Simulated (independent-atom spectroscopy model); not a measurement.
CsSbSe₂: neutron scattering length density

Material: CsSbSe₂, density 4.636 g/cm³ (from a DFT-relaxed cell). Computed from tabulated neutron scattering lengths and cross sections; absorption goes as the wavelength, and magnetic scattering is left out.

Input settings:

```yaml
task: "neutron"
elements: ["Cs", "Sb", "Se"]
counts: [1, 1, 2]
density: 4.636   # g/cm^3
wavelength: 6.0   # A
hydrogen: "none present"
```

Wavelength 6 Å.

| Item | Value |
| --- | --- |
| Scattering length density | 1.82 × 10⁻⁶ Å⁻² |
| Critical q | 0.00957 Å⁻¹ |
| Absorption coefficient | 1.29 cm⁻¹ |
| Incoherent coefficient | 0.00575 cm⁻¹ |
| N × coherent cross section (no crystal structure) | 0.159 cm⁻¹ |
| 1/e length, absorption and incoherent | 7.69 mm |
| X-ray scattering length density at Cu Kα (rₑNΣf₁, Henke) | 32.7 × 10⁻⁶ Å⁻² |
